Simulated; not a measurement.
## Band edges of BeSe (F-43m)

```yaml
crystal:
  lattice:
    - [0.00000, 2.56405, 2.56405]
    - [2.56405, 0.00000, 2.56405]
    - [2.56405, 2.56405, 0.00000]
  atoms:
    - { symbol: Be, position: [0.00000, 0.00000, 0.00000] }
    - { symbol: Se, position: [0.75000, 0.75000, 0.75000] }
```

Computed, not measured; unless marked otherwise by PBEsol, all-electron LAPW, with spin-orbit coupling. k mesh 8×8×8, fixed occupations, basis error target 1 meV/atom. The cell was relaxed by PAW under this functional.

Extrema are searched on a 10×10×10 mesh and refined by Newton steps; masses come from band slopes 0.005 Å⁻¹ away, 1/m* = (1/ħ²) d²E/dk², negative for holes (the finite step makes the lightest masses up to about 3 % heavy). k is in units of the reciprocal vectors.

Question: Where are the band edges, and is the gap direct?

Answer: The valence maximum lies at Gamma (0.000, 0.000, 0.000) and the conduction minimum at X (0.000, -0.500, -0.500), so the Kohn-Sham gap of 2.320 eV is indirect; the least direct gap on the mesh is 4.146 eV.

Question: What are the electron masses at the edge?

Answer: The principal masses are 0.261, 0.261, 0.839 mₑ. One valley has a density-of-states mass (m₁m₂m₃)^(1/3) = 0.385; 3 valleys give N^(2/3) times that, 0.801; the direction-averaged conductivity mass 3/Σ(1/mᵢ) is 0.339 mₑ.

Question: Several bands lie at or near the hole edge, or its surface isn't an ellipsoid. What are the masses by direction?

Answer: 

```
direction  branch from the edge (spin pairs averaged)  its level at the point (eV from the edge)   m*/mₑ
      100                                           1                                      0.000  -0.444
      100                                           2                                      0.000  -0.268
      100                                           3                                     -0.446  -0.378
      110                                           1                                      0.000  -0.849
      110                                           2                                      0.000  -0.208
      110                                           3                                     -0.446  -0.378
      111                                           1                                      0.000   -1.06
      111                                           2                                      0.000  -0.199
      111                                           3                                     -0.446  -0.378
     11-2                                           1                                      0.000  -0.848
     11-2                                           2                                      0.000  -0.208
     11-2                                           3                                     -0.446  -0.378
```

Question: What gap does PAW give in the same cell?

Answer: 2.320 eV, 0 meV from the LAPW value.

Question: What does spin-orbit coupling change?

Answer: The gap goes from 2.465 to 2.320 eV. The valence levels at the maximum lie at 0.000, 0.000, -0.446 eV (pairs).

Question: Cells strained by ±0.5 % (all lengths, zz alone, equal engineering shears γ in yz, zx, xy; ions relaxed) give deformation potentials. How do the edge levels move, in eV per unit strain against the centre of the top valence set?

Answer: 

```csv
point,k,side,bands,level (eV),d/dlnV,d/dε_zz,d/dγ,split/ε_zz,split/γ
Gamma,0.00 0.00 0.00,valence,4,0.000,0.00,0.00,0.00*,3.69,8.12
Gamma,0.00 0.00 0.00,conduction,2,4.146,-7.29,-7.29,-0.14*,–,–
X,0.00 -0.50 -0.50,valence,2,-2.751,3.65,1.07,-0.03*,–,–
X,0.00 -0.50 -0.50,conduction,2,2.320,2.24,-0.07,-0.01*,–,–
X,-0.50 -0.50 0.00,valence,2,-2.751,3.65,8.80,-0.03*,–,–
X,-0.50 -0.50 0.00,conduction,2,2.320,2.24,6.87,-0.01*,–,–
L,0.00 0.50 0.00,valence,2,-1.115,1.53,1.52,-2.72,–,–
L,0.00 0.50 0.00,conduction,2,4.152,-3.49,-3.49,-3.93,–,–
L,0.50 0.50 0.50,valence,2,-1.115,1.53,1.52,8.12,–,–
L,0.50 0.50 0.50,conduction,2,4.152,-3.49,-3.49,11.73,–,–
```

The quartet at Γ splits by 2|b|ε_zz and by 2√3|d|(γ/2), so |b| = 1.85 eV and |d| = 4.69 eV.

Sets with another level within 0.15 eV are left out, since it mixes in under strain; the reference set stays in any case. Entries marked * vanish by symmetry to first order; what they show is the residue of the finite step. These cells use a basis error target of 0.5 meV/atom.

Caveats: semilocal gaps are low, and what follows the gap (onsets, screening, light masses) shifts with it; the frozen-core PAW files of the compared runs were fitted under PBE, their cores solved anew for this functional.

Time and hardware: 13 timed runs behind this (inputs of 2 atoms) needed 7.1 s to 4.6 min of wall time each (median 69 s), on one thread of Arm Neoverse V1. Among them: PBEsol band structure with spin-orbit coupling, 69 s. Launch command: `dft run input.yaml --threads 1 --pin off --max-ram 3072MiB --backend cpu --events-out ev --progress --plain --runs-dir out`. The hosts were shared with other jobs. The program was a development build.
